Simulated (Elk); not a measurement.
A run of Elk 11.2.3 (patched build) is set up as follows.

The input elk.in:

```
tasks
  0
  21

xctype
  3

rgkmax
  8.0

gmaxvr
  14.0

lmaxapw
  10

lmaxo
  10

nrmtscf
  1.5

nempty
  8

epspot
  1e-06

epsengy
  1e-05

maxscl
  120

stype
  3

swidth
  0.001837466

tforce
  .true.

plot1d
  12 80
  0.0 0.0 0.0
  0.3639472297 0.3639472297 0.0
  0.0 0.5 0.0
  0.0 0.5 0.5
  0.3639472297 0.3639472297 0.5
  0.0 0.0 0.5
  0.0 0.0 0.0
  -0.5 0.5 0.0
  -0.3639472297 0.6360527703 0.0
  -0.3639472297 0.6360527703 0.5
  -0.5 0.5 0.5
  -0.5 0.5 0.0

sppath
  './'

avec
  3.01141463987 -4.46055271498 0.00000000000
  3.01141463987 4.46055271498 0.00000000000
  0.00000000000 0.00000000000 8.03269947348

atoms
  2
  'Mo.in'
  1
  0.0000000000 0.0000000000 0.0000000000   0.000 0.000 0.000
  'Ti.in'
  1
  0.5000000000 0.5000000000 0.5000000000   0.000 0.000 0.000

ngridk
  10 10 6
```

Contents of Mo.in:

```
 'Mo'                                       : spsymb
 'molybdenum'                               : spname
  -42.0000                                  : spzn
   174887.9214                              : spmass
  0.308607E-06    2.4400    48.6428    600    : rminsp, rmt, rmaxsp, nrmt
  15                                        : nstsp
   1   0   1   2.00000  T                   : nsp, lsp, ksp, occsp, spcore
   2   0   1   2.00000  T
   2   1   1   2.00000  T
   2   1   2   4.00000  T
   3   0   1   2.00000  T
   3   1   1   2.00000  T
   3   1   2   4.00000  T
   3   2   2   4.00000  T
   3   2   3   6.00000  T
   4   0   1   2.00000  F
   4   1   1   2.00000  F
   4   1   2   4.00000  F
   4   2   2   3.00000  F
   4   2   3   2.00000  F
   5   0   1   1.00000  F
   1                                        : apword
    0.1500   0  F                           : apwe0, apwdm, apwve
   0                                        : nlx
   6                                        : nlorb
   0   2                                    : lorbl, lorbord
    0.1500   0  F                           : lorbe0, lorbdm, lorbve
    0.1500   1  F
   1   2                                    : lorbl, lorbord
    0.1500   0  F                           : lorbe0, lorbdm, lorbve
    0.1500   1  F
   2   2                                    : lorbl, lorbord
    0.1500   0  F                           : lorbe0, lorbdm, lorbve
    0.1500   1  F
   0   2                                    : lorbl, lorbord
    0.1500   0  F                           : lorbe0, lorbdm, lorbve
   -2.3643   0  T
   1   2                                    : lorbl, lorbord
    0.1500   0  F                           : lorbe0, lorbdm, lorbve
   -1.3863   0  T
   2   2                                    : lorbl, lorbord
    0.1500   0  F                           : lorbe0, lorbdm, lorbve
   -0.1404   0  T
```

Ti.in

```
 'Ti'                                       : spsymb
 'titanium'                                 : spname
  -22.0000                                  : spzn
   87256.20317                              : spmass
  0.426401E-06    2.2600    49.1981    500    : rminsp, rmt, rmaxsp, nrmt
   9                                        : nstsp
   1   0   1   2.00000  T                   : nsp, lsp, ksp, occsp, spcore
   2   0   1   2.00000  T
   2   1   1   2.00000  T
   2   1   2   4.00000  T
   3   0   1   2.00000  F
   3   1   1   2.00000  F
   3   1   2   4.00000  F
   3   2   2   2.00000  F
   4   0   1   2.00000  F
   1                                        : apword
    0.1500   0  F                           : apwe0, apwdm, apwve
   0                                        : nlx
   5                                        : nlorb
   0   2                                    : lorbl, lorbord
    0.1500   0  F                           : lorbe0, lorbdm, lorbve
    0.1500   1  F
   1   2                                    : lorbl, lorbord
    0.1500   0  F                           : lorbe0, lorbdm, lorbve
    0.1500   1  F
   2   2                                    : lorbl, lorbord
    0.1500   0  F                           : lorbe0, lorbdm, lorbve
    0.1500   1  F
   0   2                                    : lorbl, lorbord
    0.1500   0  F                           : lorbe0, lorbdm, lorbve
   -2.2872   0  T
   1   2                                    : lorbl, lorbord
    0.1500   0  F                           : lorbe0, lorbdm, lorbve
   -1.4164   0  T
```

Potentials or basis: APW+lo.

Launch:

```console
$ OMP_NUM_THREADS=2 elk
```

Q: Predict the density of states at the Fermi level.

A: 2.18 states/eV per cell.

Q: Predict the band gap along the path.

A: None (metal or under the smearing width).

Levels at the corners of the path, in eV from the Fermi level:
```tsv
point	band 10	band 11	band 12	band 13	band 14	band 15	band 16	band 17
Γ	-3.78	-1.73	-0.48	-0.02	1.05	2.33	2.35	2.79
X	-2.75	-2.38	-1.76	-0.52	2.03	2.83	3.34	3.45
S	-1.87	-1.77	-1.31	-0.27	0.10	1.68	2.40	3.06
R	-3.71	-1.81	-1.20	1.63	2.09	2.63	2.66	3.16
A	-1.87	-1.76	-1.46	-1.10	-0.60	3.05	3.13	3.13
Z	-3.73	-1.26	-0.35	0.32	0.86	1.22	1.56	2.09
Γ	-3.78	-1.73	-0.48	-0.02	1.05	2.33	2.35	2.79
Y	-3.54	-3.23	-1.85	1.07	3.22	3.64	3.69	4.32
X1	-2.75	-2.38	-1.76	-0.52	2.03	2.83	3.34	3.45
A1	-1.87	-1.76	-1.46	-1.10	-0.60	3.05	3.13	3.13
T	-2.73	-1.55	-1.14	0.10	1.13	1.26	1.94	3.99
Y	-3.54	-3.23	-1.85	1.07	3.22	3.64	3.69	4.32
```

Timing: the LDA band structure behind this (2 atoms in its input) took 69 s of wall time on 2 threads of Arm Neoverse V1. The host was shared with other jobs.
